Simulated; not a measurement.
Crystal: NbAl3.

```
Nb Al
1.0
    -1.91698    1.91698    4.29245
     1.91698   -1.91698    4.29245
     1.91698    1.91698   -4.29245
Nb Al
1 3
Cartesian
  0.0000 0.0000 0.0000
  1.9170 0.0000 2.1462
  0.0000 1.9170 2.1462
  0.0000 0.0000 4.2925
```

The cell comes from a database or a generator and needn't be the stable form of this composition.

```yaml
Program: an electronic-structure code
Task: relaxation of cell and atoms
Functional: RPBE
Potentials_or_basis: built-in PAW
Cutoff: "420 eV (not typed: the program's choice for these potentials)"
k_mesh: 10 × 10 × 10
Occupations: fermi-dirac, width 0.05 eV
Spin: no spin polarisation
```

At the start: volume 15.77 Å³/atom.

Problem. Where does the relaxation end?

Solution. It ends after 5 steps and the volume is 16.30 Å³/atom (+3.3 %); space group I4/mmm (No. 139, to 0.05 Å).

The path:
```tsv
step	energy change (eV)	largest force (eV/Å)	volume (Å³)
1	0.0000	0.0000	63.10
2	-0.0114	0.0000	66.74
3	-0.0266	0.0000	65.29
4	-0.0267	0.0000	65.20
5	-0.0277	0.0000	65.20
```

Final structure:
```cif
data_structure
_symmetry_space_group_name_H-M 'P 1'
_symmetry_Int_Tables_number 1
_cell_length_a 5.1340
_cell_length_b 5.1340
_cell_length_c 5.1340
_cell_angle_alpha 135.652
_cell_angle_beta 135.652
_cell_angle_gamma 64.519
_cell_volume 65.20
loop_
_atom_site_label
_atom_site_type_symbol
_atom_site_fract_x
_atom_site_fract_y
_atom_site_fract_z
_atom_site_occupancy
Nb1 Nb 0.00000 0.00000 0.00000 1
Al1 Al 0.25000 0.75000 0.50000 1
Al2 Al 0.75000 0.25000 0.50000 1
Al3 Al 0.50000 0.50000 0.00000 1
```

Caveat: the plane-wave basis is chosen anew once the cell has moved, so the energies of steps on either side of that aren't comparable; the PAW data sets come from PBE, with cores solved anew for the run's functional, which leaves a small shift of forces and pressure.

Run time: the RPBE cell relaxation behind this (4 atoms in its input) took 9.3 s on 2 threads of Intel Xeon Platinum 8488C (Sapphire Rapids), with a peak memory of 0.49 GiB. Launch command: `dft run input.yaml --threads 2 --pin off --max-ram 5632MiB --backend cpu --events-out ev --progress --plain --runs-dir out`. The host was shared, so the time is rough. The program was a development build.
